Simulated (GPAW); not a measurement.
Runs of GPAW 26.7.0 on GaAs. The structure is hexagonal, space group P6_3mc (No. 186). The conventional cell has a = 3.994 Å, b = 3.994 Å, c = 6.586 Å, α = 90.00°, β = 90.00°, γ = 120.00°. As (site symmetry 3m) has 4 Ga at 2.45 to 2.46 Å as nearest neighbours. Ga (site symmetry 3m) is surrounded by 4 As at 2.45 to 2.46 Å. Measurements of this composition are mostly on another form, of space group No. 216.

```tsv
level	potentials or basis	cell	cutoff (eV)	gap on the mesh (eV)	pressure (GPa)	largest force (eV/Å)
PBE	GPAW PAW data sets (gpaw-data 1.2.1), pw	volume scaled by 0.92	450	0.95	11.8	(b)
LDA	the program's PAW data sets (release 1.2.1) made for this functional, pw	as given	500	0.31	-1.4	0.01
PBE	PAW data sets generated in the run's folder for this functional, pw	as given	450	0.53	(a)	(c)
PBEsol	PAW data sets generated in the run's folder for this functional, pw	as given	500	0.46	0.8	0.01
```

Alike in all rows: task single point; no spin polarisation; k mesh 6 × 6 × 4; smearing fermi-dirac 0.01 eV.

Task: Fill in the values left out.

Result: (a) 3.8; (b) 0.06; (c) 0.02.

Caveats: the cutoff is short for stress and forces, so pressures can be off by a GPa or more.

A k mesh can miss the band edges, and the runs leave out spin-orbit coupling on As, Ga.

Wall times with 4 atoms in the input: PBE single point (2 runs), 12 to 17 s each; LDA single point, 21 s; PBEsol single point, 23 s. They ran on one thread of Arm Neoverse V1. This isn't a like-for-like benchmark. The hosts were shared with other jobs.
